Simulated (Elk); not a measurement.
An Elk run on ScCd with settings drawn from a wide range, so not all are converged; totals and levels move with the basis, and no second program has checked them. Computed with DFT, AM05, all-electron APW+lo, Dirac cores, scalar-relativistic bands with second-variational spin-orbit coupling in Elk 11.2.3 with local patches. Elk's input is in atomic units.

Command: `OMP_NUM_THREADS=1 elk` The run took 0.02 s on 1 thread of Arm Neoverse N1 (shared host), peak memory 0.04 GiB.

```
tasks
  0
  110
  115

xctype
  30

rgkmax
  6.5

gmaxvr
  18

lmaxapw
  7

lmaxo
  7

lmaxi
  2

nrmtscf
  1

nempty
  12

epspot
  1e-05

epsengy
  0.0001

maxscl
  100

swidth
  0.0005

stype
  0

lradstp
  2

mixtype
  3

hmaxvr
  4

tforce
  .false.

spinorb
  .true.

sppath
  './'

avec
  6.70778877751 0.00000000000 0.00000000000
  0.00000000000 6.70778877751 0.00000000000
  0.00000000000 0.00000000000 6.70778877751

atoms
  2
  'Sc.in'
  1
  0.500000000000 0.500000000000 0.500000000000   0.000 0.000 0.000
  'Cd.in'
  1
  0.000000000000 0.000000000000 0.000000000000   0.000 0.000 0.000

ngridk
  9 9 9
```

Muffin-tin radii in the species files: Sc 2.16, Cd 2.34 bohr.

The cell is the one relaxed in the Materials Project (mp-1211), not relaxed further here; entries there can be hypothetical. The listed cell was then made from it by scaling, straining or moving an atom.

Q: What does the run give?

A: It refused before any iteration.
```
Error(init0): requested spin-polarised run with spin-unpolarised
 exchange-correlation functional
```
